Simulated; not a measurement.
# GaN: the change of energy above lowest point with volume scale

All results are calculated. Free energy against uniform scaling of the volume at fixed shape and fractions; periodic cell, basis, potentials, k mesh and filling as listed.

The cell before it is scaled or strained (space group Fm-3m, No. 225):
```
GaN
1.0
      0.0000     2.1352     2.1352
      2.1352     0.0000     2.1352
      2.1352     2.1352     0.0000
Ga N
1 1
Direct
  0.00000 0.00000 0.00000
  0.50000 0.50000 0.50000
```

Settings of every row: functional PBEsol; dispersion none; potentials all-electron LAPW; k mesh 8x8x8; k shift 0x0x0; occupations fermi dirac; smearing width 0.1 eV; spin none; SCF threshold exponent -5.

Limits: coarse k mesh, up to 40 meV an atom off; loose SCF threshold; the cell comes from a prototype or a list of computed structures and needn't be the stable phase.

```csv
row,volume scale,V (Å³/atom),energy above lowest point (meV/atom)
1,0.92,8.956,16.1
2,0.96,9.345,0
3,1,9.735,?
4,1.04,10.124,34.5
5,1.08,10.513,76
```

Question: what energy above lowest point should row 3 give?

Worked fit of energy above lowest point. Take u = (V_r/V)^(2/3) − 1 with V_r = 9.7345 Å³ an atom, which is twice the finite (Eulerian) strain; such expansions in the strain, on which the Birch-Murnaghan equation of state is built, carry the rest volume and the bulk modulus. The shown rows have u = 0.05714, 0.0276, -0.02582, -0.05. Least squares give energy above lowest point = 7.74 − 662.1 × u + 14115 × u² meV/atom; a straight line predicts inner rows, each left out in turn, worse (root mean square 23 against 0.6 meV/atom). The rows lie off it by 0.1, -0.2, 0.3, -0.1. Its lowest point lies at u = 0.0235, or V = 9.402 Å³ an atom, and the curvature there gives the bulk modulus at fixed shape and fractions, B = (4/9)(1 + u)² E″(u)/V = 224 GPa. The withheld row has u = -3e-05, so the fit gives 7.74 − 662.1 × (-3e-05) + 14115 × (-3e-05)² = 7.8 meV/atom.

The calculation gave 7.9 meV/atom. The fit lies 0.1 meV/atom (1.3 % of the value, 0.13 % of the column's range) below it, one unit of the last digit.

Timing: 5 timed runs behind this (inputs of 2 atoms) needed 4.7 to 5 s of wall time each (median 4.9 s), on one thread of Arm Neoverse V1. The hosts were shared with other jobs. The program was a development build.
